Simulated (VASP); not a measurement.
# TaS2 (P6_3/mmc) in VASP: single point with PBEsol-based screened hybrid

Aim: the single point of TaS2 with PBEsol-based screened hybrid.

All numbers are computed with VASP 6.6.1; they aren't measurements. Logs are shortened: lines on timing, memory, paths and dates and some standing lists are left out, and cuts for length are marked.

## Step 1: Starting point

Symmetry: P6_3/mmc, No. 194, hexagonal system. Conventional cell: a = 3.339 Å, b = 3.339 Å, c = 12.551 Å, α = 90.00°, β = 90.00°, γ = 120.00°. Around Ta (site symmetry -6m2) lie 6 S at 2.47 Å. Around S (site symmetry 3m) lie 3 Ta at 2.47 Å.

The cell is a database's computed one.

## Step 2: Single point, PBEsol-based screened hybrid

Contents of POSCAR:

```
TaS2
1.0
    3.3385202152      0.0000000000      0.0000000000
   -1.6692601076      2.8912433174      0.0000000000
    0.0000000000      0.0000000000     12.5510734900
Ta S
2 4
Direct
    0.0000000000      0.0000000000      0.7500000000
    0.0000000000      0.0000000000      0.2500000000
    0.3333333333      0.6666666667      0.3734672200
    0.6666666667      0.3333333333      0.8734672200
    0.6666666667      0.3333333333      0.6265327800
    0.3333333333      0.6666666667      0.1265327800
```

Contents of INCAR.step1:

```
SYSTEM = TaS2
PREC = Accurate ; ENCUT = 520
EDIFF = 1E-5 ; ISMEAR = -1
SIGMA = 0.05 ; LREAL = .FALSE.
LASPH = .TRUE. ; NELM = 60
ALGO = Normal ; ISIF = 2
LWAVE = .TRUE. ; NBANDS = 32
GGA = PE
```

Contents of INCAR.step2:

```
SYSTEM = TaS2
PREC = Accurate ; ENCUT = 520
EDIFF = 1E-7 ; ISMEAR = -1
SIGMA = 0.05 ; LREAL = .FALSE.
LASPH = .TRUE. ; NELM = 60
ALGO = Normal ; ISIF = 2
LWAVE = .FALSE. ; LCHARG = .TRUE.
GGA = PS ; LHFCALC = .TRUE.
AEXX = 0.25 ; HFSCREEN = 0.207
PRECFOCK = Fast ; LELF = .TRUE.
LVHAR = .TRUE. ; NBANDS = 32
ISTART = 1
```

Contents of KPOINTS:

```
regular mesh
0
G
  5 5 2
  0 0 0
```

Potentials or basis: VASP PAW PBE potentials, release 64 (Ta_pv, S).

On the command line:

```
> cat potpaw_PBE.64/Ta_pv/POTCAR potpaw_PBE.64/S/POTCAR > POTCAR
> cp INCAR.step1 INCAR
> mpirun -np 1 vasp_std > vasp.out
> cp INCAR.step2 INCAR
> mpirun -np 1 vasp_std > vasp.out
```

OUTCAR:

```text
SYSTEM = TaS2
   PREC = Accurate
   ENCUT = 520
   EDIFF = 1E-7
   ISMEAR = -1
   LREAL = .FALSE.
   LASPH = .TRUE.
   NELM = 60
   ISIF = 2
   GGA = PS
   LHFCALC = .TRUE.
   AEXX = 0.25
   HFSCREEN = 0.207
   PRECFOCK = Fast
   ISTART = 1

 ion  position               nearest neighbor table
   1  0.000  0.000  0.750-   4 2.47   5 2.47   4 2.47   5 2.47   4 2.47   5 2.47
   2  0.000  0.000  0.250-   3 2.47   6 2.47   3 2.47   6 2.47   3 2.47   6 2.47
   3  0.333  0.667  0.373-   2 2.47   2 2.47   2 2.47
   4  0.667  0.333  0.873-   1 2.47   1 2.47   1 2.47
   5  0.667  0.333  0.627-   1 2.47   1 2.47   1 2.47
   6  0.333  0.667  0.127-   2 2.47   2 2.47   2 2.47

  LATTYP: Found a hexagonal cell.
 ALAT       =     3.3385202152
 C/A-ratio  =     3.7594720658

  Lattice vectors:

 A1 = (   3.3385202152,   0.0000000000,   0.0000000000)
 A2 = (  -1.6692601076,   2.8912433174,   0.0000000000)
 A3 = (   0.0000000000,   0.0000000000,  12.5510734900)

Analysis of symmetry for initial positions (statically):
=====================================================================
 Subroutine PRICEL returns:
 Original cell was already a primitive cell.

 Routine SETGRP: Setting up the symmetry group for a
 hexagonal supercell.

 Subroutine GETGRP returns: Found 24 space group operations
 (whereof 12 operations were pure point group operations)
 out of a pool of 24 trial point group operations.

The static configuration has the point symmetry D_3d.
 The point group associated with its full space group is D_6h.

Analysis of symmetry for dynamics (positions and initial velocities):
=====================================================================
 Subroutine PRICEL returns:
 Original cell was already a primitive cell.

 Routine SETGRP: Setting up the symmetry group for a
 hexagonal supercell.

 Subroutine GETGRP returns: Found 24 space group operations
 (whereof 12 operations were pure point group operations)
 out of a pool of 24 trial point group operations.

The dynamic configuration has the point symmetry D_3d.
 The point group associated with its full space group is D_6h.

 Subroutine INISYM returns: Found 24 space group operations
 (whereof 12 operations are pure point group operations),
 and found     1 'primitive' translations

----------------------------------------------------------------------------------------

                                     Primitive cell

  volume of cell :     121.1489

  direct lattice vectors                    reciprocal lattice vectors
     3.338520215  0.000000000  0.000000000     0.299533906  0.172935981  0.000000000
    -1.669260108  2.891243317  0.000000000     0.000000000  0.345871962  0.000000000
     0.000000000  0.000000000 12.551073490     0.000000000  0.000000000  0.079674460

  length of vectors
     3.338520215  3.338520215 12.551073490     0.345871962  0.345871962  0.079674460

  position of ions in fractional coordinates (direct lattice)
     0.000000000  0.000000000  0.750000000
     0.000000000  0.000000000  0.250000000
     0.333333333  0.666666667  0.373467220
     0.666666667  0.333333333  0.873467220
     0.666666667  0.333333333  0.626532780
     0.333333333  0.666666667  0.126532780

  ion indices of the primitive-cell ions
   primitive index   ion index
                 1           1
                 2           2
                 3           3
                 4           4
                 5           5
                 6           6

----------------------------------------------------------------------------------------

 KPOINTS: regular mesh

Automatic generation of k-mesh.
 Grid dimensions read from file:
 generate k-points for:    5    5    2

 Generating k-lattice:

  Cartesian coordinates                     Fractional coordinates (reciprocal lattice)
     0.059906781  0.034587196  0.000000000     0.200000000  0.000000000  0.000000000
     0.000000000  0.069174392  0.000000000     0.000000000  0.200000000  0.000000000
     0.000000000  0.000000000  0.039837230     0.000000000  0.000000000  0.500000000

  Length of vectors
     0.069174392  0.069174392  0.039837230

  Shift w.r.t. Gamma in fractional coordinates (k-lattice)
     0.000000000  0.000000000  0.000000000

 Subroutine IBZKPT returns following result:
 ===========================================

 Found     10 irreducible k-points:

 Following reciprocal coordinates:
            Coordinates               Weight
  0.000000  0.000000  0.000000      1.000000
  0.200000 -0.000000  0.000000      6.000000
  0.400000  0.000000  0.000000      6.000000
  0.200000  0.200000  0.000000      6.000000
  0.400000  0.200000  0.000000      6.000000
  0.000000  0.000000  0.500000      1.000000
  0.200000 -0.000000  0.500000      6.000000
  0.400000  0.000000  0.500000      6.000000
  0.200000  0.200000  0.500000      6.000000
  0.400000  0.200000  0.500000      6.000000
   k-points           NKPTS =     10   k-points in BZ     NKDIM =     50   number of bands    NBANDS=     32
   number of dos      NEDOS =    301   number of ions     NIONS =      6
   total plane-waves  NPLWV =  75264
   dimension x,y,z NGX =    28 NGY =   28 NGZ =   96
   dimension x,y,z NGXF=    56 NGYF=   56 NGZF=  192
   ions per type =               2   4
   NGX,Y,Z   is equivalent  to a cutoff of  13.94, 13.94, 12.72 a.u.
   NGXF,Y,Z  is equivalent  to a cutoff of  27.89, 27.89, 25.43 a.u.
 SYSTEM =  TaS2
   PREC   = accura    normal or accurate (medium, high low for compatibility)
   ISTART =      1    job   : 0-new  1-cont  2-samecut
   ICHARG =      0    charge: 1-file 2-atom 10-const
   ISPIN  =      1    spin polarized calculation?
   LNONCOLLINEAR =      F non collinear calculations
   LSORBIT =      F    spin-orbit coupling
   LASPH  =      T    aspherical Exc in radial PAW
   ENCUT  =  520.0 eV  38.22 Ry    6.18 a.u.   6.21  6.21 23.34*2*pi/ulx,y,z
   NELM   =     60;   NELMIN=  2; NELMDL=  0     # of ELM steps
   EDIFF  = 0.1E-06   stopping-criterion for ELM
   LREAL  =      F    real-space projection
   EDIFFG = 0.1E-05   stopping-criterion for IOM
   NSW    =      0    number of steps for IOM
   IBRION =     -1    ionic relax: 0-MD 1-quasi-New 2-CG
   NFREE  =      0    steps in history (QN), initial steepest desc. (CG)
   ISIF   =      2    stress and relaxation
   ISYM   =      3    0-nonsym 1-usesym 2-fastsym
   POTIM  = 0.5000    time-step for ionic-motion
   TEBEG  =    0.0;   TEEND  =   0.0 temperature during run
   PSTRESS=    0.0 pullay stress
   NELECT =      46.0000    total number of electrons
   NUPDOWN=      -1.0000    fix difference up-down
   EMIN   =  10.00;   EMAX   =-10.00  energy-range for DOS
   EFERMI =   0.00;   METHOD = LEGACY
   ISMEAR =    -1;   SIGMA  =   0.05  broadening in eV -4-tet -1-fermi 0-gaus
   EFERMI_NEDOS =   21; number of points for ismear=-14 and -15
   IALGO  =     38    algorithm
   IMIX   =      1    mixing-type and parameters
     AMIX     =   0.40;   BMIX     =  1.00
     AMIX_MAG =   1.60;   BMIX_MAG =  1.00
  volume/ion in A,a.u.               =      20.19       136.26
  Fermi-wavevector in a.u.,A,eV,Ry     =   1.185462  2.240198 19.120538  1.405320
  Thomas-Fermi vector in A             =   2.321655
   LORBIT       =      0    0 simple, 1 ext, 2 COOP (PROOUT), +10 PAW based schemes
   GGA     = PS    functional components
   LHFCALC =     T    Hartree Fock is set to
   PRECFOCK=fast      Normal, Fast or Accurate (Low or Medium for compatibility)
   ENCUT4O =  -1.0   cutoff for four orbital integrals eV
   NKREDX  =     1    reduce k-point grid by
   NKREDY  =     1    reduce k-point grid by
   NKREDZ  =     1    reduce k-point grid by
   AEXX    =    0.2500 exact exchange contribution
   HFSCREEN=    0.2070 screening length (either q_TF or 0.3 A-1)
   HFSCREENC=   0.2070 screening length for correlation (either q_TF or 0.3 A-1)
   ENCUTFOCK=  -1.0 apply spherical cutoff to Coloumb kernel
   IVDW    =     0    specifies the selected vdW correction
   LEPSILON=     F    determine dielectric tensor
   LRPA    =     F    only Hartree local field effects (RPA)
 non-spin polarized calculation
  energy-cutoff  :      520.00
  volume of cell :      121.15
 maximum number of plane-waves:      3287
 NGX is ok and might be reduce to    28
  NGX = 14; NGY = 14; NGZ = 54

 number of electron      45.9999995 magnetization

 Free energy of the ion-electron system (eV)
  ---------------------------------------------------
  ext. energy  EPLUGINS =         0.00000000
  ---------------------------------------------------
  free energy    TOTEN  =       -56.71899128 eV

  energy without entropy =      -56.70543720  energy(sigma->0) =      -56.71221424

 E-fermi :   4.2325     XC(G=0):  -8.5457

 val. band max:        3.9291257533   @ k =   0.2000   0.2000   0.0000
 cond. band min:       4.3002923601   @ k =   0.4000   0.2000   0.0000
 fundamental gap:      0.3711666069
 Fermi energy:         4.2325437929

 k-point     1 :       0.0000    0.0000    0.0000
  band No.  band energies     occupation
      1     -33.0973      2.00000
      2     -33.0972      2.00000
      3     -32.9347      2.00000
      4     -32.9347      2.00000
      5     -32.9347      2.00000
      6     -32.9347      2.00000
[... 24 lines left out ...]
     31       7.9786      0.00000
     32       7.9786      0.00000

 k-point     2 :       0.2000   -0.0000    0.0000
  band No.  band energies     occupation
      1     -33.0751      2.00000
      2     -33.0750      2.00000
      3     -33.0614      2.00000
      4     -33.0613      2.00000
      5     -32.9637      2.00000
      6     -32.9637      2.00000
[... 24 lines left out ...]
     31       8.6916      0.00000
     32       8.8877      0.00000
[... 243 lines left out ...]
     31       9.9796      0.00000
     32       9.9796      0.00000

 k-point    10 :       0.4000    0.2000    0.5000
  band No.  band energies     occupation
      1     -33.2530      2.00000
      2     -33.2530      2.00000
      3     -33.0954      2.00000
      4     -33.0954      2.00000
      5     -33.0272      2.00000
      6     -33.0272      2.00000
[... 24 lines left out ...]
     31       9.8297      0.00000
     32       9.8297      0.00000

------------------------ aborting loop because EDIFF is reached ----------------------------------------

  FORCE on cell =-STRESS in cart. coord.  units (eV):
  Direction    XX          YY          ZZ          XY          YZ          ZX
  --------------------------------------------------------------------------------------
  -------------------------------------------------------------------------------------
  Total       -3.7474582     -3.7474582     -2.9606038      0.0000000      0.0000000      0.0000000
  in kB      -49.5596075    -49.5596075    -39.1535688      0.0000000      0.0000000      0.0000000
  external PRESSURE =     -46.0909279 kB  Pullay stress =       0.0000000 kB

 VOLUME and BASIS-vectors are now :
 -----------------------------------------------------------------------------
  energy-cutoff  :      520.00
  volume of cell :      121.15
      direct lattice vectors                 reciprocal lattice vectors
     3.338520215  0.000000000  0.000000000     0.299533906  0.172935981  0.000000000
    -1.669260108  2.891243317  0.000000000     0.000000000  0.345871962  0.000000000
     0.000000000  0.000000000 12.551073490     0.000000000  0.000000000  0.079674460

 POSITION                                       TOTAL-FORCE (eV/Angst)
 -----------------------------------------------------------------------------------
      0.00000      0.00000      9.41331         0.000000     -0.000000      0.000000
      0.00000      0.00000      3.13777        -0.000000      0.000000     -0.000000
     -0.00000      1.92750      4.68741        -0.000000     -0.000000     -0.449602
      1.66926      0.96375     10.96295         0.000000     -0.000000     -0.449602
      1.66926      0.96375      7.86366         0.000000     -0.000000      0.449602
     -0.00000      1.92750      1.58812         0.000000      0.000000      0.449602
 -----------------------------------------------------------------------------------
    total drift:                               -0.000000      0.000000      0.000000

  FREE ENERGIE OF THE ION-ELECTRON SYSTEM (eV)
  ---------------------------------------------------
  free  energy   TOTEN  =       -56.7189912816 eV

  energy  without entropy=      -56.7054371950  energy(sigma->0) =      -56.71221424
```

Run time: 38 min. Hardware: 1 thread of Intel Xeon Platinum 8559C (Emerald Rapids), shared host; peak memory 0.38 GiB.

Results:

```yaml
Free_energy: -56.7190 eV
Pressure: -4.6 GPa
Largest_force: 0.450 eV/Å
Band_gap_on_the_k_mesh: none (metal or under the smearing width)
```

Forces in eV/Å, atoms in the order of the input:
```
Ta   0.000  0.000  0.000
Ta   0.000  0.000  0.000
S    0.000  0.000 -0.450
S    0.000  0.000 -0.450
S    0.000  0.000  0.450
S    0.000  0.000  0.450
```

Caveat: the k mesh is coarse (spacing up to 0.43 Å⁻¹), so the values aren't converged; the PAW data sets were made with another functional, which shifts forces and pressure a little. Spin-orbit coupling is left out, which matters for the levels of Ta.
